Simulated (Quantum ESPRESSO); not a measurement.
# CaF2 (Fluorite) (Fm-3m) in Quantum ESPRESSO: further runs

Aim: see how the results for CaF2 (Fluorite) move with the level of theory and the settings. Levels: LDA, PBE. Tasks: dielectric tensor.

All numbers are computed with Quantum ESPRESSO 7.5; they aren't measurements. Logs are shortened: lines on timing, memory, paths and dates and some standing lists are left out, and cuts for length are marked.

**1. Starting point**

Symmetry: Fm-3m, No. 225, cubic system. The conventional cell has a = 5.462 Å, b = 5.462 Å, c = 5.462 Å, α = 90.00°, β = 90.00°, γ = 90.00°. Ca (site symmetry m-3m) has 8 F at 2.37 Å as nearest neighbours. F (site symmetry -43m) is surrounded by 4 Ca at 2.37 Å.

**2. Dielectric tensor, LDA**

pw.in reads:

```
&CONTROL
  calculation = 'scf'
  prefix = 'pwscf'
  outdir = './tmp'
  pseudo_dir = './pseudo'
  tprnfor = .true.
  tstress = .true.
  disk_io = 'low'
/
&SYSTEM
  ibrav = 0
  nat = 3
  ntyp = 2
  ecutwfc = 84
  nbnd = 19
  occupations = 'smearing'
  smearing = 'fd'
  degauss = 0.00146997
/
&ELECTRONS
  conv_thr = 6d-10
  electron_maxstep = 120
  mixing_beta = 0.5
/
ATOMIC_SPECIES
Ca    40.0780 Ca.upf
F     18.9984 F.upf
CELL_PARAMETERS angstrom
   0.0000000000    2.7310000000    2.7310000000
   2.7310000000    0.0000000000    2.7310000000
   2.7310000000    2.7310000000    0.0000000000
ATOMIC_POSITIONS crystal
Ca     0.0000000000    0.0000000000    0.0000000000
F      0.2500000000    0.2500000000    0.2500000000
F      0.7500000000    0.7500000000    0.7500000000
K_POINTS automatic
6 6 6 1 1 1
```

scf2.in reads:

```
&CONTROL
  calculation = 'scf'
  prefix = 'pwscf'
  outdir = './tmp'
  pseudo_dir = './pseudo'
  tprnfor = .true.
  tstress = .true.
  disk_io = 'low'
/
&SYSTEM
  ibrav = 0
  nat = 3
  ntyp = 2
  ecutwfc = 84
  nbnd = 19
  occupations = 'fixed'
/
&ELECTRONS
  conv_thr = 1d-13
  electron_maxstep = 120
  mixing_beta = 0.5
  startingpot = 'file'
  startingwfc = 'file'
/
ATOMIC_SPECIES
Ca    40.0780 Ca.upf
F     18.9984 F.upf
CELL_PARAMETERS angstrom
   0.0000000000    2.7310000000    2.7310000000
   2.7310000000    0.0000000000    2.7310000000
   2.7310000000    2.7310000000    0.0000000000
ATOMIC_POSITIONS crystal
Ca     0.0000000000    0.0000000000    0.0000000000
F      0.2500000000    0.2500000000    0.2500000000
F      0.7500000000    0.7500000000    0.7500000000
K_POINTS automatic
6 6 6 1 1 1
```

ph.in reads:

```
dielectric of CaF2
&INPUTPH
  prefix = 'pwscf'
  outdir = './tmp'
  tr2_ph = 1d-16
  fildyn = 'dyn'
  niter_ph = 60
  alpha_mix(1) = 0.7
  epsil = .true.
  trans = .false.
  zeu = .true.
/
0.0000000000 0.0000000000 0.0000000000
```

Potentials or basis: PseudoDojo 0.4.1 SR LDA standard.

Run with:

```sh
$ OMP_NUM_THREADS=1 pw.x -in pw.in > pw.out
$ OMP_NUM_THREADS=1 pw.x -in scf2.in > scf2.out
$ OMP_NUM_THREADS=1 ph.x -in ph.in > ph.out
```

pw.out:

```text
This program is part of the open-source Quantum ESPRESSO suite
     for quantum simulation of materials; please cite
[... 9 lines left out ...]
     --------------------
     sticks:   dense  smooth     PW     G-vecs:    dense   smooth      PW
     Sum        1237    1237    367                28571    28571    4645

     Using Slab Decomposition

     bravais-lattice index     =            0
     lattice parameter (alat)  =       7.2985  a.u.
     unit-cell volume          =     274.9107 (a.u.)^3
     number of atoms/cell      =            3
     number of atomic types    =            2
     number of electrons       =        24.00
     number of Kohn-Sham states=           19
     kinetic-energy cutoff     =      84.0000  Ry
     charge density cutoff     =     336.0000  Ry
     scf convergence threshold =      6.0E-10
     mixing beta               =       0.5000
     number of iterations used =            8  plain     mixing
     Exchange-correlation= SLA  PW   NOGX NOGC
                           (   1   4   0   0   0   0   0)

     celldm(1)=   7.298533  celldm(2)=   0.000000  celldm(3)=   0.000000
     celldm(4)=   0.000000  celldm(5)=   0.000000  celldm(6)=   0.000000

     crystal axes: (cart. coord. in units of alat)
               a(1) = (   0.000000   0.707107   0.707107 )
               a(2) = (   0.707107   0.000000   0.707107 )
               a(3) = (   0.707107   0.707107   0.000000 )

     reciprocal axes: (cart. coord. in units 2 pi/alat)
               b(1) = ( -0.707107  0.707107  0.707107 )
               b(2) = (  0.707107 -0.707107  0.707107 )
               b(3) = (  0.707107  0.707107 -0.707107 )

     PseudoPot. # 1 for Ca read from file:
     Ca.upf
     Pseudo is Norm-conserving + core correction, Zval = 10.0
     Generated using ONCVPSP code by D. R. Hamann
     Using radial grid of 1724 points,  6 beta functions with:
                l(1) =   0
                l(2) =   0
                l(3) =   1
                l(4) =   1
                l(5) =   2
                l(6) =   2

     PseudoPot. # 2 for F  read from file:
     F.upf
     Pseudo is Norm-conserving + core correction, Zval =  7.0
     Generated using ONCVPSP code by D. R. Hamann
     Using radial grid of  824 points,  5 beta functions with:
                l(1) =   0
                l(2) =   0
                l(3) =   1
                l(4) =   1
                l(5) =   2

     atomic species   valence    mass     pseudopotential
     Ca               10.00    40.07800     Ca( 1.00)
     F                 7.00    18.99840     F ( 1.00)

     48 Sym. Ops., with inversion, found

   Cartesian axes

     site n.     atom                  positions (alat units)
         1        Ca     tau(   1) = (   0.0000000   0.0000000   0.0000000  )
         2        F      tau(   2) = (   0.3535534   0.3535534   0.3535534  )
         3        F      tau(   3) = (   1.0606602   1.0606602   1.0606602  )

     number of k points=    28  Fermi-Dirac smearing, width (Ry)=  0.0015
                       cart. coord. in units 2pi/alat
        k(    1) = (   0.0589256   0.0589256   0.0589256), wk =   0.0185185
        k(    2) = (   0.1767767   0.1767767  -0.0589256), wk =   0.0555556
        k(    3) = (   0.2946278   0.2946278  -0.1767767), wk =   0.0555556
        k(    4) = (  -0.2946278  -0.2946278   0.4124790), wk =   0.0555556
        k(    5) = (  -0.1767767  -0.1767767   0.2946278), wk =   0.0555556
        k(    6) = (  -0.0589256  -0.0589256   0.1767767), wk =   0.0555556
[... 20 lines left out ...]
        k(   27) = (   0.2946278   0.2946278   0.2946278), wk =   0.0185185
        k(   28) = (  -0.2946278  -0.2946278   0.8838835), wk =   0.0555556

     Dense  grid:    28571 G-vectors     FFT dimensions: (  45,  45,  45)

     Initial potential from superposition of free atoms

     starting charge      23.9957, renormalised to      24.0000
     Starting wfcs are   13 randomized atomic wfcs +    6 random wfcs

     Self-consistent Calculation

     iteration #  1     ecut=    84.00 Ry     beta= 0.50
     Davidson diagonalization with overlap
     ethr =  1.00E-02,  avg # of iterations =  7.5

     total energy              =    -176.11408186 Ry
     estimated scf accuracy    <       0.28674498 Ry

     iteration #  2     ecut=    84.00 Ry     beta= 0.50
     Davidson diagonalization with overlap
     ethr =  1.19E-03,  avg # of iterations =  2.1

     total energy              =    -176.19231104 Ry
     estimated scf accuracy    <       0.05274989 Ry

     iteration #  3     ecut=    84.00 Ry     beta= 0.50
     Davidson diagonalization with overlap
     ethr =  2.20E-04,  avg # of iterations =  2.5
[... 29 lines left out ...]
     total energy              =    -176.20077875 Ry
     estimated scf accuracy    <       0.00000006 Ry

     iteration #  8     ecut=    84.00 Ry     beta= 0.50
     Davidson diagonalization with overlap
     ethr =  2.49E-10,  avg # of iterations =  2.0

     total energy              =    -176.20077876 Ry
     estimated scf accuracy    <          3.9E-09 Ry

     iteration #  9     ecut=    84.00 Ry     beta= 0.50
     Davidson diagonalization with overlap
     ethr =  1.63E-11,  avg # of iterations =  2.0

     End of self-consistent calculation

          k = 0.0589 0.0589 0.0589 (  3593 PWs)   bands (ev):

   -32.5372 -16.5320 -15.7100 -13.7227 -13.7227 -13.6842   0.8473   0.8473
     0.8749   2.6200   2.6752   2.6752  10.1012  12.0474  12.0474  14.1008
    14.1551  14.1551  19.1466

          k = 0.1768 0.1768-0.0589 (  3586 PWs)   bands (ev):

   -32.5259 -16.6165 -15.8193 -13.7320 -13.7265 -13.5288   0.9096   1.0549
     1.2027   2.1743   2.4272   2.6888  10.9167  12.0683  12.1626  13.8025
    14.0784  14.0793  18.1591

          k = 0.2946 0.2946-0.1768 (  3581 PWs)   bands (ev):

   -32.5086 -16.6713 -16.0672 -13.7553 -13.7230 -13.2763   1.1069   1.3826
     1.6513   1.7125   2.1233   2.4665  11.8633  12.1921  12.4263  13.5215
    13.9449  14.0792  16.8169

          k =-0.2946-0.2946 0.4125 (  3577 PWs)   bands (ev):

   -32.5026 -16.6656 -16.1757 -13.7692 -13.7218 -13.1825   1.2627   1.4040
     1.5019   1.9016   2.1603   2.2302  12.0071  12.2959  12.6507  13.3992
    13.8911  14.1015  16.4907

          k =-0.1768-0.1768 0.2946 (  3577 PWs)   bands (ev):

   -32.5139 -16.6709 -15.9727 -13.7601 -13.7221 -13.3472   1.1262   1.1444
     1.5722   1.7435   2.3896   2.4654  11.6319  12.1935  12.2790  13.5891
    13.9691  14.0556  17.1898

          k =-0.0589-0.0589 0.1768 (  3587 PWs)   bands (ev):

   -32.5312 -16.5849 -15.7577 -13.7369 -13.7295 -13.5908   0.8885   0.8969
     1.1037   2.2521   2.6650   2.6850  10.5510  12.0071  12.1540  13.9338
    14.0996  14.1092  18.7392

          k = 0.2946 0.0589 0.0589 (  3579 PWs)   bands (ev):

   -32.5207 -16.6696 -15.8388 -13.7613 -13.7452 -13.4306   0.9711   0.9732
     1.5386   1.6463   2.6739   2.6876  11.2243  11.9968  12.3475  13.6189
    14.0120  14.0361  18.5413

          k = 0.4125 0.1768-0.0589 (  3567 PWs)   bands (ev):

   -32.5065 -16.7185 -16.0391 -13.7827 -13.6811 -13.2795   0.9912   1.1289
     1.2674   2.0874   2.4115   2.6829  11.4141  12.4614  12.7371  13.2127
    13.9197  14.2423  17.8974

          k =-0.1768-0.4125 0.5303 (  3582 PWs)   bands (ev):

   -32.4974 -16.6196 -16.3236 -13.7924 -13.5503 -13.2460   0.8915   1.0852
     1.5763   2.0829   2.4574   2.5358  11.4634  12.4641  12.7587  13.2047
    13.8585  15.2172  16.9217

          k =-0.0589-0.2946 0.4125 (  3575 PWs)   bands (ev):

   -32.5026 -16.6478 -16.2081 -13.7749 -13.5619 -13.3216   0.9077   1.2334
     1.5693   2.0195   2.1243   2.7109  11.5036  12.3292  12.7876  13.2134
    13.9028  14.6558  17.4946

          k = 0.0589-0.1768 0.2946 (  3582 PWs)   bands (ev):

   -32.5169 -16.6668 -15.9231 -13.7524 -13.7044 -13.4142   0.9493   1.1603
     1.5762   1.6910   2.3948   2.6960  11.4095  12.1106  12.3308  13.5551
    14.0027  14.0839  17.8744

          k = 0.5303 0.0589 0.0589 (  3562 PWs)   bands (ev):

   -32.4982 -16.8283 -16.0069 -13.8138 -13.7826 -13.0981   0.5248   1.1944
     1.2122   2.5928   2.6155   2.6287  11.0847  12.7610  12.8102  13.5780
    13.8560  14.4112  18.7566

          k =-0.0589-0.5303 0.6482 (  3562 PWs)   bands (ev):

   -32.4922 -16.7793 -16.1918 -13.8269 -13.6574 -13.0931   0.3857   1.1359
     1.4458   2.3871   2.6194   2.8787  11.0487  12.5643  12.8099  13.3605
    13.8289  16.2579  17.8304

          k = 0.0589-0.4125 0.5303 (  3564 PWs)   bands (ev):

   -32.4944 -16.5587 -16.4382 -13.8037 -13.4543 -13.2864   0.6868   1.0566
     1.6651   2.0411   2.5056   2.7664  11.2933  12.5385  12.7596  13.0941
    13.8419  16.0244  17.3889

          k = 0.1768-0.2946 0.4125 (  3578 PWs)   bands (ev):

   -32.5026 -16.6570 -16.1917 -13.7733 -13.6538 -13.2387   1.0747   1.2953
     1.5039   2.0106   2.1439   2.4839  11.7182  12.3292  12.6758  13.3605
    13.8946  14.4263  16.7843

          k =-0.6482 0.0589 0.0589 (  3559 PWs)   bands (ev):

   -32.4922 -16.8665 -16.0504 -13.8278 -13.7932 -13.0110   0.2561   1.2689
     1.2986   2.5709   2.5953   2.9135  10.9240  12.4821  12.9472  13.6942
    13.8214  15.7422  17.9482

          k =-0.5303 0.1768-0.0589 (  3566 PWs)   bands (ev):

   -32.4974 -16.7583 -16.1366 -13.8105 -13.6650 -13.1616   0.6373   1.0920
     1.3708   2.4044   2.5717   2.6528  11.1962  12.6853  12.8043  13.2396
    13.8591  14.9443  18.0408

          k =-0.4125 0.0589 0.0589 (  3565 PWs)   bands (ev):

   -32.5087 -16.7581 -15.9299 -13.7895 -13.7648 -13.2507   1.0036   1.0874
     1.0975   2.0805   2.6623   2.6644  11.3177  12.5867  12.7134  13.1966
    13.9230  14.0017  18.5960

          k = 0.1768 0.1768 0.1768 (  3590 PWs)   bands (ev):

   -32.5215 -16.6392 -15.8726 -13.7423 -13.7423 -13.4455   1.0744   1.0744
     1.2546   2.1280   2.4493   2.4493  11.2348  12.1433  12.1433  13.7642
    14.0360  14.0360  17.5273

          k = 0.2946 0.2946 0.0589 (  3576 PWs)   bands (ev):

   -32.5103 -16.6599 -16.0602 -13.7516 -13.6401 -13.3748   0.9238   1.4236
     1.6295   1.7313   2.0608   2.7104  11.5870  12.1680  12.5172  13.4195
    13.9638  14.2362  17.5231

          k =-0.2946-0.2946 0.6482 (  3570 PWs)   bands (ev):
[... 17 lines left out ...]
          k =-0.1768-0.4125 0.7660 (  3568 PWs)   bands (ev):

   -32.4960 -16.6317 -16.3314 -13.8066 -13.4925 -13.2741   0.8330   0.9043
     1.6626   2.0571   2.5379   2.7039  11.3195  12.5230  12.8612  13.0297
    13.8583  15.5094  17.6036

          k =-0.0589-0.2946 0.6482 (  3575 PWs)   bands (ev):

   -32.4922 -16.6175 -16.4036 -13.8279 -13.4526 -13.2466   0.6096   0.9004
     1.7256   2.0723   2.6610   2.8332  11.1995  12.6386  12.7353  13.0090
    13.8393  16.6732  17.7167

          k =-0.7660 0.1768 0.1768 (  3565 PWs)   bands (ev):

   -32.4930 -16.6977 -16.2930 -13.8090 -13.5835 -13.1628   0.4967   1.2020
     1.4254   2.3216   2.5160   2.8292  11.1527  12.6337  12.6953  13.2509
    13.8237  16.3505  17.3854

          k = 0.2946 0.2946 0.2946 (  3597 PWs)   bands (ev):

   -32.5058 -16.6786 -16.1013 -13.7617 -13.7617 -13.2000   1.3624   1.3624
     1.6096   1.7382   2.1748   2.1748  12.2374  12.2374  12.3648  13.4832
    13.9168  13.9168  16.4896

          k =-0.2946-0.2946 0.8839 (  3585 PWs)   bands (ev):

   -32.4998 -16.6246 -16.2788 -13.7759 -13.6144 -13.2303   0.9832   1.3375
     1.5130   2.0667   2.1369   2.5101  11.6670  12.3522  12.7153  13.3262
    13.8745  14.7364  16.7099

     the Fermi energy is     6.3257 ev

!    total energy              =    -176.20077876 Ry
     estimated scf accuracy    <          3.5E-10 Ry
     smearing contrib. (-TS)   =       0.00000000 Ry
     internal energy E=F+TS    =    -176.20077876 Ry

     The total energy is F=E-TS. E is the sum of the following terms:
     one-electron contribution =     -64.27666545 Ry
     hartree contribution      =      44.43268140 Ry
     xc contribution           =     -36.30481736 Ry
     ewald contribution        =    -120.05197736 Ry

     convergence has been achieved in   9 iterations

     Forces acting on atoms (cartesian axes, Ry/au):

     atom    1 type  1   force =     0.00000000    0.00000000   -0.00000000
     atom    2 type  2   force =     0.00000000    0.00000000    0.00000000
     atom    3 type  2   force =    -0.00000000   -0.00000000   -0.00000000

     Total force =     0.000000     Total SCF correction =     0.000000

     Computing stress (Cartesian axis) and pressure

          total   stress  (Ry/bohr**3)                   (kbar)     P=      -67.11
  -0.00045621  -0.00000000   0.00000000          -67.11       -0.00        0.00
   0.00000000  -0.00045621  -0.00000000            0.00      -67.11       -0.00
  -0.00000000   0.00000000  -0.00045621           -0.00        0.00      -67.11

=------------------------------------------------------------------------------=
   JOB DONE.
=------------------------------------------------------------------------------=
```

Wall time 2.3 min (1 thread of Intel Xeon 6975P-C (Granite Rapids), shared host); peak memory 0.08 GiB.

Results:

```yaml
Free_energy: -2397.3337 eV
Pressure: -6.7 GPa
Electronic_dielectric_tensor_diagonal: 2.31
Born_charges_mean_of_the_diagonal: Ca +2.36; F -1.18 e
```

Levels at points of the mesh, in eV from the valence-band top:
```
           k point  band 8  band 9  band 10  band 11  band 12  band 13  band 14  band 15  band 16  band 17
(0.08, 0.08, 0.08)   -2.07   -2.04    -0.29    -0.24    -0.24     7.19     9.13     9.13    11.19    11.24
```

Electronic dielectric tensor:
```
2.31 0.00 0.00
0.00 2.31 0.00
0.00 0.00 2.31
```

Born effective charge tensors (e):
atom 1, Ca
```
2.36 0.00 0.00
0.00 2.36 0.00
0.00 0.00 2.36
```
atom 2, F
```
-1.18  0.00  0.00
 0.00 -1.18  0.00
 0.00  0.00 -1.18
```
atom 3, F
```
-1.18  0.00  0.00
 0.00 -1.18  0.00
 0.00  0.00 -1.18
```

Caveat: the cell is more than 3 GPa from zero pressure, which shifts response properties.

(Continued in part 2 of 3.)
